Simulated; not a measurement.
# BP: Cr on a B site

Method: DFT PBE, scalar-relativistic, plane waves, PAW. (420 eV cutoff, 2×2×2 k-mesh, shifted by half a step, Gaussian smearing of 0.01 eV, collinear spin)

Host crystal, relaxed:

```yaml
crystal:
  lattice:
    - [0.00000, 2.27410, 2.27410]
    - [2.27410, 0.00000, 2.27410]
    - [2.27410, 2.27410, 0.00000]
  atoms:
    - { symbol: B, position: [0.00000, 0.00000, 0.00000] }
    - { symbol: P, position: [0.25000, 0.25000, 0.25000] }
```

Supercell of 32 atoms, rows in host cell vectors: 1 -3 1; -3 1 1; 1 1 -3. Atoms relax at the host's cell, keeping the symmetry that the supercell leaves at the site. The cell is small, so energies carry finite-size errors of tenths of an eV. The host's Kohn–Sham gap is 1.25 eV.

Starting moments were lost in some runs.

Defect: Cr on a B site at (0.000, 0.000, 0.000) of the host cell, charge +1.

Question: Give the relaxed supercell.

Answer:
```xyz
32
Lattice="-4.5482 4.5482 -4.5482 4.5482 -4.5482 -4.5482 -4.5482 -4.5482 4.5482" Properties=species:S:1:pos:R:3 pbc="T T T"
Cr   -2.2741   -4.5482    2.2741
B    -6.8109   -2.3086    0.0345
B    -2.2741    0.0000   -2.2741
B    -4.5827   -2.2396    2.2855
B    -2.2627   -2.2396   -0.0345
B    -4.5827   -4.5368   -4.5137
B    -4.5137    2.3086   -2.2855
B    -2.2741   -4.5482   -2.2741
B    -4.5137   -0.0114    0.0345
B    -2.2855   -6.8568   -0.0345
B     2.2741   -4.5482   -2.2741
B    -4.5137   -2.3086   -2.2627
B    -2.2855   -2.2396   -4.5137
B    -4.5827   -4.5596   -0.0345
B    -0.0345   -2.3086   -2.2855
B     0.0345   -4.5368   -0.0345
P    -1.0043   -5.8180    1.0043
P    -1.1542    1.1320   -5.7024
P    -1.1421   -1.1199   -3.3940
P    -3.5439   -3.2784    1.0043
P    -1.1542   -3.4283   -1.1421
P     1.0043   -1.2698   -1.0043
P    -3.4061    1.1199   -3.3940
P    -5.7024   -1.1199    1.1421
P    -3.4061   -1.1199   -1.1542
P    -1.1421    1.1199   -1.1542
P    -1.1542   -1.1320    1.1542
P    -3.3940   -3.4283   -3.4061
P    -5.5525    1.2698   -1.0043
P     1.1542   -1.1199   -5.6903
P     1.1542   -3.4162   -3.3940
P     1.1542   -5.6801   -1.1542
```
Around the defect: 4 P at 2.20 Å. The run ended with a moment of 2.00 μB, which may not be the ground spin state.

Wall-clock times with 32 atoms in the input, where recorded: PBE single point, 1.7 s on 4 threads of Arm Neoverse V2; PBE relaxation (3 runs), 32 to 44 s each on 4 threads of Arm Neoverse V1. Launch command: `dft run input.yaml --threads 4 --pin off --max-ram 6144MiB --backend cpu --events-out ev --progress --plain --runs-dir out`. Each time covers all that its run computed. The machines were shared with other jobs. The program was a development build.
